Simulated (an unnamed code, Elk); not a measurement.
Where the states of ZrN lie

```cif
data_structure
_symmetry_space_group_name_H-M 'Fm-3m'
_symmetry_Int_Tables_number 225
_cell_length_a 4.5685
_cell_length_b 4.5685
_cell_length_c 4.5685
_cell_angle_alpha 90.000
_cell_angle_beta 90.000
_cell_angle_gamma 90.000
_cell_volume 95.35
loop_
_atom_site_label
_atom_site_type_symbol
_atom_site_symmetry_multiplicity
_atom_site_Wyckoff_symbol
_atom_site_fract_x
_atom_site_fract_y
_atom_site_fract_z
_atom_site_occupancy
Zr1 Zr 4 a 0.00000 0.00000 0.00000 1
N1 N 4 b 0.50000 0.00000 0.00000 1
```

The runs use the primitive cell with vectors (0.000, 2.284, 2.284), (2.284, 0.000, 2.284), (2.284, 2.284, 0.000) Å, to which the k mesh refers.

The cell is COD entry 4303945, as deposited and not checked against the literature; nothing was relaxed.

Spin polarisation is left out, and whether a magnetic state lies lower isn't shown here.

Level of theory: DFT, PBE, all-electron APW+lo, Dirac cores, scalar-relativistic bands in Elk 11.2.3 with local patches.

Sampling and basis: a Γ-centred 10×10×10 k mesh, Fermi–Dirac smearing of 0.0136 eV, R·Kmax = 8 on the mean sphere radius, lmax = 10, no spin polarisation; the unnamed code's LAPW agrees with Elk's plain run of this crystal in finding no gap (where the two part, Elk's levels and gaps are left out).

States per eV and cell, averaged over 0.4 eV, from -5.9 to 3.9 eV, with energies (bin centres) from the Fermi level; empty bins are left out. The partial columns, the largest 5 alone, are parts inside the muffin-tin spheres by angular momentum, or the part between the spheres (interstitial), summed over atoms of an element.

```
E (eV)  total  Zr d  interstitial   N p  Zr p  Zr f
  -5.8   1.25  0.18          0.49  0.50  0.03  0.01
  -5.4   2.27  0.40          0.80  0.97  0.06  0.01
  -5.0   3.26  0.51          1.18  1.39  0.15  0.01
  -4.7   2.65  0.40          0.97  1.12  0.13  0.02
  -4.3   1.50  0.23          0.53  0.66  0.05  0.02
  -3.9   0.94  0.13          0.32  0.45  0.03  0.01
  -3.5   0.41  0.04          0.13  0.22  0.01  0.01
  -3.1   0.10  0.01          0.03  0.06  0.00  0.00
  -2.7   0.07  0.01          0.03  0.02  0.00  0.00
  -2.3   0.14  0.04          0.06  0.04  0.00  0.00
  -2.0   0.21  0.08          0.09  0.04  0.00  0.00
  -1.6   0.29  0.11          0.11  0.05  0.00  0.00
  -1.2   0.37  0.15          0.14  0.06  0.00  0.00
  -0.8   0.46  0.20          0.18  0.07  0.00  0.01
  -0.4   0.59  0.27          0.22  0.08  0.00  0.01
   0.0   0.69  0.32          0.25  0.10  0.00  0.01
   0.4   0.81  0.38          0.28  0.12  0.00  0.01
   0.7   0.88  0.43          0.30  0.12  0.00  0.01
   1.1   0.81  0.42          0.26  0.10  0.00  0.01
   1.5   0.75  0.41          0.23  0.08  0.00  0.01
   1.9   0.93  0.55          0.26  0.10  0.00  0.01
   2.3   1.38  0.83          0.36  0.16  0.00  0.01
   2.7   1.78  1.12          0.42  0.20  0.00  0.01
   3.1   2.23  1.47          0.49  0.23  0.00  0.01
   3.4   1.97  1.33          0.40  0.17  0.00  0.01
   3.8   1.64  1.12          0.32  0.13  0.00  0.01
```

(1) Which of the resolved shells contributes most within 0.3 eV of the Fermi level?

## Answers

(1) Zr d, with 46 % of all states there; N p follows with 15 %.

Wall-clock with 2 atoms in the input: unnamed code, 12 s on one thread (processor not recorded). Time covers all that its run computed. The unnamed code was a development build.
